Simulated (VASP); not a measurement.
# ZnSnO₃: restarted molecular dynamics, 2 variants

ZnSnO₃, R3c (no. 161), 10 atoms in the cell. PBE, molecular dynamics; PAW potentials Sn, Zn, O (PBE set).

| Restart from | Temperature at the end (K) | The same without a restart (K) | Potential energy at the end (eV/atom) | The same without a restart (eV/atom) | Electronic steps in the first step after the restart | Time (s) |
|---|---|---|---|---|---|---|
| CONTCAR with velocities, WAVECAR read | 711.0 | 711.0 | -5.40452 | -5.40453 | 4 | 300 |
| CONTCAR with velocities, no WAVECAR | 711.0 | 711.0 | -5.40453 | -5.40453 | 15 | 296 |

Limits: 60 fs of 10 atoms are too short for converged averages; the cell is only 4.4 Å across, so each atom moves in step with near copies of itself.

## Input of the first row

INCAR.step1:
```
ALGO     = Normal         # electronic algorithm
EDIFF    = 1E-6           # SCF threshold, eV
ENCUT    = 400            # plane-wave cutoff, eV
GGA      = PE             # functional
IBRION   = 0              # ionic algorithm
ISIF     = 2              # what is computed and relaxed
ISMEAR   = 0              # smearing method
ISYM     = 0            
KPAR     = 2            
LASPH    = T              # aspherical terms in the spheres
LCHARG   = F              # write CHGCAR
LREAL    = Auto         
LWAVE    = T              # write WAVECAR
MDALGO   = 2            
NELM     = 60             # most SCF steps
NELMIN   = 4            
NSW      = 30             # ionic steps
POTIM    = 1.0            # step
PREC     = Normal         # precision mode
RANDOM_SEED= 951348 0 0   
SIGMA    = 0.05           # smearing width, eV
SMASS    = -3           
TEBEG    = 1600          
```

INCAR.step2, as INCAR.step1 but for:
```
- LWAVE = T
+ LWAVE = F
```

KPOINTS:
```
k-points
0
Monkhorst-Pack
  2 2 2
```

POSCAR.step1:
```
ZnSnO3
1.0
    2.6754450381      1.5446689129      4.7414820938
   -2.6754450381      1.5446689129      4.7414820938
    0.0000000000     -3.0893378259      4.7414820938
Sn Zn O
2 2 6
Direct
    0.5018440000      0.5018440000      0.5018440000
    0.0018440000      0.0018440000      0.0018440000
    0.7840720000      0.7840720000      0.7840720000
    0.2840720000      0.2840720000      0.2840720000
    0.3927690000      0.1071060000      0.7128080000
    0.7128080000      0.3927690000      0.1071060000
    0.1071060000      0.7128080000      0.3927690000
    0.2128080000      0.6071060000      0.8927690000
    0.6071060000      0.8927690000      0.2128080000
    0.8927690000      0.2128080000      0.6071060000
```

Commands (each step's output is kept before the next begins):
```
cat potpaw_PBE.64/Sn/POTCAR potpaw_PBE.64/Zn/POTCAR potpaw_PBE.64/O/POTCAR > POTCAR
cp INCAR.step1 INCAR
cp POSCAR.step1 POSCAR
mpirun -np 2 vasp_std > vasp.out
cp CONTCAR POSCAR
cp INCAR.step2 INCAR
mpirun -np 2 vasp_std > vasp.out
```

Changes of the last row against the first:
```
(step 1)
- LWAVE = True
+ LWAVE = False
```

VASP 6.6.1 took 300 s on 2 cores (Intel Xeon Platinum 8259CL @ 2.50GHz (Skylake/Cascade Lake)), a shared host.
